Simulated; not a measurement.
# SrHfO3: the cost of one run

Program: an electronic-structure code. Level of theory: DFT PBEsol, scalar-relativistic, plane waves, PAW. These are calculated values, not measurements.

4 further runs of the same task are left out: 4 set aside as unsound or not needed.

**1. The starting structure**

The structure is tetragonal, space group I4/mcm (No. 140). The conventional cell has a = 5.728 Å, b = 5.728 Å, c = 8.266 Å, α = 90.00°, β = 90.00°, γ = 90.00°. Sr (site symmetry -42m) is surrounded by 8 O at 2.62 to 2.86 Å. Hf (site symmetry 4/m) has 6 O at 2.07 Å in its first shell of neighbours. O (site symmetry m2m) is surrounded by 2 Hf at 2.07 Å and 2 Sr at 2.62 Å. O (site symmetry 422) has 2 Hf at 2.07 Å and 4 Sr at 2.86 Å in its first shell of neighbours.

Structure file:

```
Sr Hf O
1.0
    -2.86399    2.86399    4.13294
     2.86399   -2.86399    4.13294
     2.86399    2.86399   -4.13294
Sr Hf O
2 2 6
Cartesian
  2.8640 0.0000 2.0665
  0.0000 2.8640 2.0665
  0.0000 0.0000 4.1329
  0.0000 0.0000 0.0000
  1.1365 4.0005 0.0000
  1.7275 1.1365 0.0000
  1.1365 1.7275 4.1329
  1.7275 -1.1365 4.1329
  0.0000 0.0000 6.1994
  0.0000 0.0000 2.0665
```

**2. The first run (PBEsol, 4×4×4 mesh)**

Input file input.yaml:

```yaml
crystal:
  lattice:
    - [-2.86398873, 2.86398873, 4.13293602]
    - [2.86398873, -2.86398873, 4.13293602]
    - [2.86398873, 2.86398873, -4.13293602]
  atoms:
    - { symbol: Sr, position: [0.25, 0.75, 0.5] }
    - { symbol: Sr, position: [0.75, 0.25, 0.5] }
    - { symbol: Hf, position: [0.5, 0.5, 0.0] }
    - { symbol: Hf, position: [0.0, 0.0, 0.0] }
    - { symbol: O, position: [0.69841257, 0.19841257, 0.89682514] }
    - { symbol: O, position: [0.19841257, 0.30158743, 0.5] }
    - { symbol: O, position: [0.80158743, 0.69841257, 0.5] }
    - { symbol: O, position: [0.30158743, 0.80158743, 0.10317486] }
    - { symbol: O, position: [0.75, 0.75, 0.0] }
    - { symbol: O, position: [0.25, 0.25, 0.0] }
basis:
  ecutwfc: 420
kpoints:
  mp_grid: { grid: [4, 4, 4] }
hamiltonian:
  xc: pbesol
scf:
  occupations: { method: gaussian, width: 0.1 }
output:
  forces: true
  stress: true
  eigenvalues: true
```

On the command line:

```
$ dft run input.yaml --threads 8 --pin off --max-ram 16384MiB --backend cpu --events-out ev --progress --plain --runs-dir out
```

**Question.** How long does this run take on 8 threads of Arm Neoverse N1, shared host, and how much memory does it need?

About 2.1 s, with a peak of 0.72 GiB.
